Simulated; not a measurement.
SrAl₃P₂H₇O₁₄: field gradients at two levels of theory

Cell: a computed structure from the Materials Project (it need not be an observed phase), taken as it stands.

```cif
data_SrAl3P2H7O14
_symmetry_space_group_name_H-M 'R3m:H'
_symmetry_Int_Tables_number 160
_cell_length_a 7.1763
_cell_length_b 7.1763
_cell_length_c 16.3315
_cell_angle_alpha 90.000
_cell_angle_beta 90.000
_cell_angle_gamma 120.000
loop_
_atom_site_label
_atom_site_type_symbol
_atom_site_symmetry_multiplicity
_atom_site_Wyckoff_symbol
_atom_site_fract_x
_atom_site_fract_y
_atom_site_fract_z
Sr Sr 3 a 0.0000 0.0000 0.0003
Al Al 9 b 0.1646 0.3293 0.8333
H5 H 9 b 0.1362 0.2724 0.5589
H7 H 9 b 0.8545 0.1455 0.4384
H9 H 3 a 0.0000 0.0000 0.4626
P12 P 3 a 0.0000 0.0000 0.6901
P13 P 3 a 0.0000 0.0000 0.3054
O14 O 9 b 0.1179 0.2357 0.7231
O17 O 3 a 0.0000 0.0000 0.5955
O18 O 9 b 0.5835 0.7917 0.5322
O20 O 9 b 0.7885 0.2115 0.4705
O24 O 3 a 0.0000 0.0000 0.4029
O25 O 9 b 0.8819 0.1181 0.2790
```

One atom of each set is listed; the run and its k-mesh use a cell of 27 atoms with edges of 6.84, 6.84, 6.84 Å.

First run. The numbers come from a DFT calculation (PBE, plane waves and PAW, scalar-relativistic, 420 eV cutoff, Γ-centred 4×4×4 k-points, Fermi–Dirac smearing 0.02 eV).

| site | V_zz (10²¹ V/m²) | η |
| --- | --- | --- |
| Sr | -5.42 | 0.00 |
| Al | 0.25 | 0.10 |
| H5 | 3.05 | 0.05 |
| H7 | 3.96 | 0.04 |
| H9 | 3.79 | 0.00 |
| P12 | -1.30 | 0.00 |
| P13 | 7.06 | 0.00 |
| O14 | 9.91 | 0.46 |
| O17 | 9.28 | 0.00 |
| O18 | 9.76 | 0.86 |
| O20 | 11.17 | 0.80 |
| O24 | 18.28 | 0.00 |
| O25 | 9.87 | 0.58 |

Second run. The same atoms and settings, except that the functional is r2SCAN and the cutoff is 500 eV.

Question: What does the second run give?

Answer: 

| site | V_zz | η | change of V_zz |
| --- | --- | --- | --- |
| Sr | -5.49 | 0.00 | -0.07 |
| Al | 0.24 | 0.02 | -0.01 |
| H5 | 2.95 | 0.05 | -0.10 |
| H7 | 3.87 | 0.04 | -0.09 |
| H9 | 3.71 | 0.00 | -0.08 |
| P12 | -1.42 | 0.00 | -0.12 |
| P13 | 7.20 | 0.00 | +0.14 |
| O14 | 10.01 | 0.44 | +0.10 |
| O17 | 9.43 | 0.00 | +0.15 |
| O18 | 10.22 | 0.81 | +0.46 |
| O20 | 11.67 | 0.76 | +0.50 |
| O24 | 18.68 | 0.00 | +0.40 |
| O25 | 9.98 | 0.57 | +0.11 |

The largest change of V_zz is on O20, from 11.17 to 11.67. In per cent, |V_zz| changes by +1 on Sr, -3 to -2 on H, +2 to +9 on P, +1 to +5 on O (all sites that start above 0.5).

Without spin–orbit coupling (the program notes it for Sr) the gradients can shift by some per cent, and by up to a factor of two, as the program warns.
For the second run: At this cell the r2SCAN pressure is -6 GPa, so with r2SCAN the cell would shrink if it were relaxed. The entry's cell may itself be off. The largest force is 0.6 eV/Å, so the atoms aren't at the calculated equilibrium and relaxing them would move these values. With these PAW files V_zz is typically within 2 to 3 % of all-electron values, but misses above 10 % occur on Al.

Of two timed runs behind this (inputs of 27 atoms), the shorter took 43 s of wall time and the longer 96 s, on one thread of Arm Neoverse V2. Launch command: `dft run input.yaml --threads 1 --pin off --max-ram 2560MiB --backend cpu --events-out ev --progress --plain --runs-dir out`. The hosts were shared, so the times are rough. The program was a development build.
